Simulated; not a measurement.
The system is GdSi2Rh2.

```xyz
5
Lattice="-2.0271 2.0271 5.0064 2.0271 -2.0271 5.0064 2.0271 2.0271 -5.0064" Properties=species:S:1:pos:R:3 pbc="T T T"
Gd    0.0000    0.0000    0.0000
Rh    2.0271    0.0000    2.5032
Rh    0.0000    2.0271    2.5032
Si    0.0000    0.0000    3.7735
Si    0.0000    0.0000    6.2393
```

The cell is a database's computed one.

| Item | Value |
| --- | --- |
| Program | unnamed code |
| Task | relaxation of cell and atoms |
| Functional | PBEsol |
| Dispersion | D3(BJ) |
| Potentials or basis | built-in PAW |
| Cutoff | 420 eV (not typed: the program's choice for these potentials) |
| k mesh | 9 × 9 × 9 |
| Occupations | fermi-dirac, width 0.05 eV |
| Spin | collinear spin, ferromagnetic start |
| Starting moments | [7.0, 0.6, 0.6, 0.0, 0.0] μB |

At the start: volume 16.46 Å³/atom.

Task: Where does the relaxation end?

Result: It ends after 7 steps and the volume is 15.62 Å³/atom (-5.1 %); space group I4/mmm (No. 139, to 0.05 Å); moment 7.12 μB per cell.

The path:
```
step  energy change (eV)  largest force (eV/Å)  volume (Å³)
   1              0.0000                0.0463        82.29
   2             -0.0952                0.0842        76.80
   3             -0.1145                0.0329        78.25
   4             -0.1148                0.0100        78.12
   5             -0.1132                0.0105        78.12
   6             -0.1132                0.0027        78.12
   7             -0.1132                0.0027        78.12
```

Final structure:
```xyz
5
Lattice="-1.9911 1.9911 4.9265 1.9911 -1.9911 4.9265 1.9911 1.9911 -4.9265" Properties=species:S:1:pos:R:3 pbc="T T T"
Gd    0.0000    0.0000    0.0000
Rh    1.9911    0.0000    2.4633
Rh    0.0000    1.9911    2.4633
Si    0.0000    0.0000    3.7301
Si    0.0000    0.0000    6.1230
```

Caveat: the plane-wave basis is chosen anew once the cell has moved, so the energies of steps on either side of that aren't comparable; without U or exact exchange the f levels are misplaced, which can close gaps and shift moments and volumes; the PAW data sets come from PBE, with cores solved anew for the run's functional, which leaves a small shift of forces and pressure.

Timing: the PBEsol+D3(BJ) cell relaxation behind this (5 atoms in its input) took 34 s of wall time on 2 threads of AMD EPYC 9R45 (Zen 5), with a peak memory of 0.72 GiB. The command was `dft run input.yaml --threads 2 --pin off --max-ram 5632MiB --backend cpu --events-out ev --progress --plain --runs-dir out`. The host was shared, and the program was a development build.
